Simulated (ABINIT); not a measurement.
# TaAl3 (I4/mmm) in ABINIT: reference runs

Aim: a first look at TaAl3 with PBEsol, on the cell as given and on a disturbed one.

Program: ABINIT 10.8.3 (patched build). These are calculated values, not measurements. Logs are shortened: lines on timing, memory, paths and dates and some standing lists are left out, and cuts for length are marked. The log counts tension as positive stress, the text compression.

## 1. The crystal as given

It takes space group I4/mmm (No. 139, tetragonal). The conventional cell has a = 3.841 Å, b = 3.841 Å, c = 8.540 Å, α = 90.00°, β = 90.00°, γ = 90.00°. Ta (site symmetry 4/mmm) is surrounded by 12 Al at 2.72 to 2.87 Å. Around Al (site symmetry -4m2) lie 8 Al at 2.72 to 2.87 Å and 4 Ta at 2.87 Å. Around Al (site symmetry 4/mmm) lie 4 Ta at 2.72 Å and 8 Al at 2.87 Å.

## 2. Single point, PBEsol

Input file run.abi:

```
pp_dirpath "./"
pseudos "Ta.upf, Al.upf"

acell 9.5634262888 9.5634262888 9.5634262888
rprim
    -0.3795091723     0.3795091723     0.8437686746
     0.3795091723    -0.3795091723     0.8437686746
     0.3795091723     0.3795091723    -0.8437686746
ntypat 2
znucl 73 13
natom 4
typat 1 2 2 2
xred
     0.5000000000     0.5000000000     0.0000000000
     0.2500000000     0.7500000000     0.5000000000
     0.7500000000     0.2500000000     0.5000000000
     0.0000000000     0.0000000000     0.0000000000

ecut 789.130201 eV

kptopt 1
ngkpt 10 10 10
nshiftk 1
shiftk 0.0 0.0 0.0

ixc -116133

nband 15
occopt 3
tsmear 0.05 eV

nstep 100
tolvrs 1.0e-10

iomode 3
prtwf 0
prteig 0
prtebands 0
prtden 1
prtvha 1
prtvclmb 1
prtpot 1
prtelf 1
```

Potentials or basis: PseudoDojo NC SR PBEsol v0.4.1 standard.

The run is started by

```bash
mpirun --bind-to none -np 4 abinit run.abi > log 2>&1
```

run.abo:

```text
.Version 10.8.3 of ABINIT
 Symmetries : space group I4/m m m (#139); Bravais tI (body-center tetrag.)
================================================================================
 Values of the parameters that define the memory need of the present run
     intxc =       0    ionmov =       0      iscf =       7    lmnmax =       8
     lnmax =       8     mgfft =      48  mpssoang =       4    mqgrid =    3001
     natom =       4  nloc_mem =       1    nspden =       1   nspinor =       1
    nsppol =       1      nsym =      16    n1xccc =    2501    ntypat =       2
    occopt =       3   xclevel =       2
       mpw =        3192          nfft =      110592          nkpt =         102
================================================================================
================================================================================

--------------------------------------------------------------------------------
------------- Echo of variables that govern the present computation ------------
--------------------------------------------------------------------------------
 -outvars: echo values of preprocessed input variables --------
            acell      9.5634262888E+00  9.5634262888E+00  9.5634262888E+00 Bohr
              amu      1.80947900E+02  2.69815390E+01
             ecut      2.90000000E+01 Hartree
                       outvar_i_n : Printing only first  50 k-points.
              ixc     -116133
                       outvar_i_n : Printing only first  50 k-points.
         kptrlatt       10    0    0      0   10    0      0    0   10
          kptrlen      7.25881599E+01
            natom           4
            nband          15
            ngfft          48      48      48
             nkpt         102
            nstep         100
             nsym          16
           ntypat           2
                       prtocc : prtvol=0, do not print more k-points.
           occopt           3
        prtebands           0
           prteig           0
           prtelf           1
           prtpot           1
         prtvclmb           1
           prtvha           1
            prtwf           0
            rprim     -3.7950917230E-01  3.7950917230E-01  8.4376867460E-01
                       3.7950917230E-01 -3.7950917230E-01  8.4376867460E-01
                       3.7950917230E-01  3.7950917230E-01 -8.4376867460E-01
          spgroup         139
           tolvrs      1.00000000E-10
           tsmear      1.83746611E-03 Hartree
            typat      1  2  2  2
                       outvars : Printing only first  50 k-points.
           xangst      6.8631881894E-18  6.8631881894E-18  4.2700999969E+00
                       1.9205999988E+00  1.1750094465E-16  2.1350499984E+00
                       0.0000000000E+00  1.9205999988E+00  2.1350499984E+00
                       0.0000000000E+00  0.0000000000E+00  0.0000000000E+00
            xcart      1.2969546028E-17  1.2969546028E-17  8.0693195243E+00
                       3.6294079952E+00  2.2204460493E-16  4.0346597622E+00
                       0.0000000000E+00  3.6294079952E+00  4.0346597622E+00
                       0.0000000000E+00  0.0000000000E+00  0.0000000000E+00
             xred      5.0000000000E-01  5.0000000000E-01  3.5734604777E-18
                       2.5000000000E-01  7.5000000000E-01  5.0000000000E-01
                       7.5000000000E-01  2.5000000000E-01  5.0000000000E-01
                       0.0000000000E+00  0.0000000000E+00  0.0000000000E+00
            znucl       73.00000   13.00000

================================================================================

 chkinp: Checking input parameters for consistency.

================================================================================
== DATASET  1 ==================================================================

--- !DatasetInfo
iteration_state: {dtset: 1, }
dimensions: {natom: 4, nkpt: 102, mband: 15, nsppol: 1, nspinor: 1, nspden: 1, mpw: 3192, }
cutoff_energies: {ecut:  29.0, pawecutdg:  -1.0, }
electrons: {nelect:   2.20000000E+01, charge:   0.00000000E+00, occopt:   3.00000000E+00, tsmear:   1.83746611E-03, }
meta: {optdriver: 0, ionmov: 0, optcell: 0, iscf: 7, paral_kgb: 0, }
...

 Real(R)+Recip(G) space primitive vectors, cartesian coordinates (Bohr,Bohr^-1):
 R(1)= -3.6294080  3.6294080  8.0693195  G(1)=  0.0000000  0.1377635  0.0619631
 R(2)=  3.6294080 -3.6294080  8.0693195  G(2)=  0.1377635  0.0000000  0.0619631
 R(3)=  3.6294080  3.6294080 -8.0693195  G(3)=  0.1377635  0.1377635  0.0000000
 Unit cell volume ucvol=  4.2517575E+02 bohr^3
 Angles (23,13,12)=  1.35393434E+02  1.35393434E+02  6.49195029E+01 degrees

 getcut: wavevector=  0.0000  0.0000  0.0000  ngfft=  48  48  48
         ecut(hartree)=     29.000   => boxcut(ratio)=   2.07051

--- Pseudopotential description ------------------------------------------------
- pspini: atom type   1  psp file is ./Ta.upf
12 -116133 3 -1 1432                          pspcod,pspxc,lmax,lloc,mmax
[... 60 lines left out ...]
etotal    :  -7.20885675E+01
entropy   :   0.00000000E+00
fermie    :   3.72130648E-01
cartesian_stress_tensor: # hartree/bohr^3
- [  4.83246229E-05,   0.00000000E+00,   0.00000000E+00, ]
- [  0.00000000E+00,   4.83246229E-05,   0.00000000E+00, ]
- [  0.00000000E+00,   0.00000000E+00,   5.83386481E-05, ]
pressure_GPa:  -1.5200E+00
xred      :
- [  5.0000E-01,   5.0000E-01,   3.5735E-18, Ta]
- [  2.5000E-01,   7.5000E-01,   5.0000E-01, Al]
- [  7.5000E-01,   2.5000E-01,   5.0000E-01, Al]
- [  0.0000E+00,   0.0000E+00,   0.0000E+00, Al]
cartesian_forces: # hartree/bohr
- [  8.49033207E-33,   5.09419924E-33,  -1.52750819E-33, ]
- [ -2.63200294E-31,  -4.97533460E-31,  -1.05398065E-31, ]
- [  2.46219630E-31,   4.87345061E-31,   1.08453081E-31, ]
- [  8.49033207E-33,   5.09419924E-33,  -1.52750819E-33, ]
force_length_stats: {min:   1.00184772E-32, max:   5.72645344E-31, mean:   2.87340297E-31, }
...

 Integrated electronic density in atomic spheres:
 ------------------------------------------------
 Atom  Sphere_radius  Integrated_density
    1        2.00000          9.30795903
    2        2.00000          0.93554450
    3        2.00000          0.93554450
    4        2.00000          0.96516352
================================================================================

 ----iterations are completed or convergence reached----

 Mean square residual over all n,k,spin=   26.374E-07; max=  54.532E-05
 reduced coordinates (array xred) for    4 atoms
       0.500000000000      0.500000000000      0.000000000000
       0.250000000000      0.750000000000      0.500000000000
       0.750000000000      0.250000000000      0.500000000000
       0.000000000000      0.000000000000      0.000000000000
 rms dE/dt=  1.0339E-30; max dE/dt=  1.9722E-30; dE/dt below (all hartree)
    1       0.000000000000      0.000000000000      0.000000000000
    2       0.000000000000      0.000000000000      0.000000000000
    3      -0.000000000000      0.000000000000     -0.000000000000
    4       0.000000000000      0.000000000000      0.000000000000

 cartesian coordinates (angstrom) at end:
    1      0.00000000000000     0.00000000000000     4.27009999687614
    2      1.92059999883373     0.00000000000000     2.13504999843807
    3      0.00000000000000     1.92059999883373     2.13504999843807
    4      0.00000000000000     0.00000000000000     0.00000000000000

 cartesian forces (hartree/bohr) at end:
    1      0.00000000000000     0.00000000000000    -0.00000000000000
    2     -0.00000000000000    -0.00000000000000    -0.00000000000000
    3      0.00000000000000     0.00000000000000     0.00000000000000
    4      0.00000000000000     0.00000000000000    -0.00000000000000
 frms,max,avg= 2.3058166E-31 4.9753346E-31   0.000E+00  0.000E+00  0.000E+00 h/b

 cartesian forces (eV/Angstrom) at end:
    1      0.00000000000000     0.00000000000000    -0.00000000000000
    2     -0.00000000000000    -0.00000000000000    -0.00000000000000
    3      0.00000000000000     0.00000000000000     0.00000000000000
    4      0.00000000000000     0.00000000000000    -0.00000000000000
 frms,max,avg= 1.1856986E-29 2.5584199E-29   0.000E+00  0.000E+00  0.000E+00 e/A
 length scales=  9.563426288800  9.563426288800  9.563426288800 bohr
              =  5.060747246750  5.060747246750  5.060747246750 angstroms
 Fermi (or HOMO) energy (hartree) =   0.37213   Average Vxc (hartree)=  -0.40755
 Eigenvalues (hartree) for nkpt= 102  k points:
 kpt#   1, nband= 15, wtk=  0.00100, kpt=  0.0000  0.0000  0.0000 (reduced coord)
  -2.11498   -0.88669   -0.88669   -0.88036   -0.02979    0.22411    0.26127    0.26659
   0.28965    0.28965    0.37786    0.41961    0.41961    0.43508    0.44408
      occupation numbers for kpt#   1
   2.00000    2.00000    2.00000    2.00000    2.00000    2.00000    2.00000    2.00000
   2.00000    2.00000    0.08481    0.00000    0.00000    0.00000    0.00000
 prteigrs : prtvol=0 or 1, do not print more k-points.

--- !EnergyTerms
iteration_state     : {dtset: 1, }
comment             : Components of total free energy in Hartree
kinetic             :  1.98962926908928E+01
hartree             :  1.42967039360014E+01
xc                  : -1.80397490421490E+01
Ewald energy        : -4.81542248072788E+01
psp_core            :  1.22958062210841E+00
local_psp           : -4.71053152680708E+01
non_local_psp       :  5.78836425530322E+00
internal            : -7.20883476131928E+01
'-kT*entropy'       : -2.19884896719818E-04
total_energy        : -7.20885674980895E+01
total_energy_eV     : -1.96162985410999E+03
band_energy         : -6.39167968455126E+00
...

 Cartesian components of stress tensor (hartree/bohr^3)
  sigma(1 1)=  4.83246229E-05  sigma(3 2)=  0.00000000E+00
  sigma(2 2)=  4.83246229E-05  sigma(3 1)=  0.00000000E+00
  sigma(3 3)=  5.83386481E-05  sigma(2 1)=  0.00000000E+00

-Cartesian components of stress tensor (GPa)         [Pressure= -1.5200E+00 GPa]
- sigma(1 1)=  1.42175949E+00  sigma(3 2)=  0.00000000E+00
- sigma(2 2)=  1.42175949E+00  sigma(3 1)=  0.00000000E+00
- sigma(3 3)=  1.71638229E+00  sigma(2 1)=  0.00000000E+00

== END DATASET(S) ==============================================================
================================================================================

 -outvars: echo values of variables after computation  --------
            acell      9.5634262888E+00  9.5634262888E+00  9.5634262888E+00 Bohr
           etotal     -7.2088567498E+01
            fcart      8.4903320737E-33  5.0941992442E-33 -1.5275081879E-33
                      -2.6320029428E-31 -4.9753345952E-31 -1.0539806496E-31
                       2.4621963014E-31  4.8734506103E-31  1.0845308134E-31
                       8.4903320737E-33  5.0941992442E-33 -1.5275081879E-33
            rprim     -3.7950917230E-01  3.7950917230E-01  8.4376867460E-01
                       3.7950917230E-01 -3.7950917230E-01  8.4376867460E-01
                       3.7950917230E-01  3.7950917230E-01 -8.4376867460E-01
           strten      4.8324622907E-05  4.8324622907E-05  5.8338648115E-05
                       0.0000000000E+00  0.0000000000E+00  0.0000000000E+00
           xangst      6.8631881894E-18  6.8631881894E-18  4.2700999969E+00
                       1.9205999988E+00  1.1750094465E-16  2.1350499984E+00
                       0.0000000000E+00  1.9205999988E+00  2.1350499984E+00
                       0.0000000000E+00  0.0000000000E+00  0.0000000000E+00
             xred      5.0000000000E-01  5.0000000000E-01  3.5734604777E-18
                       2.5000000000E-01  7.5000000000E-01  5.0000000000E-01
                       7.5000000000E-01  2.5000000000E-01  5.0000000000E-01
                       0.0000000000E+00  0.0000000000E+00  0.0000000000E+00
 Calculation completed.
```

Run time: 53 s. Hardware: 4 MPI ranks of Arm Neoverse V2, shared host; peak memory 0.4 GiB.

What came out:

```yaml
Free_energy: -1961.6299 eV
Pressure: -1.5 GPa
Band_gap_on_the_k_mesh: none (metal or under the smearing width)
Valence_electrons_inside_the_program's_atomic_spheres: Ta 9.31; Al 0.94, 0.97
```

## 3. Equation of state, PBEsol

Edit run.abi of step 2 so:

```diff
@@ -1 +1,10 @@
+ndtset 7
+scalecart1 3*0.9795861087
+scalecart2 3*0.9864848297
+scalecart3 3*0.9932883884
+scalecart4 3*1.0000000000
+scalecart5 3*1.0066227096
+scalecart6 3*1.0131594038
+scalecart7 3*1.0196128224
+
 pp_dirpath "./"
@@ -3,3 +12,3 @@
 
-acell 9.5634262888 9.5634262888 9.5634262888
+acell 5.0607472502 5.0607472502 5.0607472502 Angstrom
 rprim
@@ -18,3 +27,3 @@
 
-ecut 789.130201 eV
+ecut 29.0
 
@@ -29,3 +38,3 @@
 occopt 3
-tsmear 0.05 eV
+tsmear 0.00183747
 
@@ -36,8 +45,4 @@
 prtwf 0
+prtden 0
 prteig 0
 prtebands 0
-prtden 1
-prtvha 1
-prtvclmb 1
-prtpot 1
-prtelf 1
```

Potentials or basis: PseudoDojo NC SR PBEsol v0.4.1 standard.

The run is started by

```bash
mpirun --bind-to none -np 4 abinit run.abi > log 2>&1
```

Run time: 5.8 min. Hardware: 4 MPI ranks of Arm Neoverse V2, shared host; peak memory 0.56 GiB.

The run converged. Its results:

| Quantity | Value |
| --- | --- |
| Equilibrium volume | 15.58 Å³/atom |
| Bulk modulus at fixed shape and positions | 139 GPa |
| Pressure derivative of the bulk modulus | 4.0 |

Energy against volume, from the lowest point:
```
volume (Å³/atom)  energy (meV/atom)
          14.806              17.38
          15.121               5.50
          15.436               0.00
          15.751               0.28
          16.066               5.78
          16.381              15.99
          16.696              30.46
```

Caveat: pressures at fixed basis lie under the slope of the energies; the cell was scaled at fixed shape and fractional positions, which overstates the stiffness of a crystal with free parameters, most of all of layers and chains.

(Part 1 of 2 ends here.)
